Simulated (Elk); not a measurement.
## Core levels of YbP

```
Yb P
1.0
     0.00000    2.90012    2.90012
     2.90012    0.00000    2.90012
     2.90012    2.90012    0.00000
Yb P
1 1
Direct
  0.50000 0.50000 0.50000
  0.00000 0.00000 0.00000
```

Atom numbers follow the list: Yb1, P2.

The cell is the one relaxed in the Materials Project (mp-2390), not relaxed further here; entries there can be hypothetical.

Where the f shell is localised, expect the real compound to differ from this run without U.

Level of theory: DFT, PBE, all-electron APW+lo, Dirac cores, scalar-relativistic bands (Elk 11.2.3 with local patches).

The runs use a Γ-centred 9×9×9 k mesh, Fermi–Dirac smearing of 0.0544 eV, R·Kmax = 8 on the mean sphere radius, lmax = 10, no spin polarisation; local orbitals for empty d or f shells were added to the species files; no run of a second program bears this one out, and levels, gaps and moments can depend on Elk's basis and start.

Levels are Kohn–Sham eigenvalues in eV below the Fermi level. Cores are solved by the Dirac equation on point nuclei, without Breit or QED terms; the bands are scalar-relativistic. These are initial-state values: measured binding energies are usually larger (except deep s levels of the heaviest atoms), while splittings and shifts carry over better.

P2 (sphere radius 2.20 bohr, 13.31 e inside): 1s 2076.6, 2s 166.79, 2p1/2 117.88, 2p3/2 116.96

**Question.** List the core levels of Yb1.

**Answer.** 1s 61167.0, 2s 10355.2, 2p1/2 9875.7, 2p3/2 8828.6, 3s 2332.6, 3p1/2 2121.3, 3p3/2 1899.08, 3d3/2 1539.95, 3d5/2 1491.40, 4s 457.28, 4p1/2 371.79, 4p3/2 321.42, 4d3/2 180.94, 4d5/2 171.76.

**Question.** What are the spin–orbit splittings of the core shells of Yb1?

**Answer.** 2p 1047.1 eV, 3p 222.2 eV, 3d 48.5 eV, 4p 50.4 eV, 4d 9.2 eV.

The Elk run behind this (2 atoms in its input) took 1.8 min on one thread of Arm Neoverse N1. Command: `OMP_NUM_THREADS=1 elk`. The host was shared with other jobs.
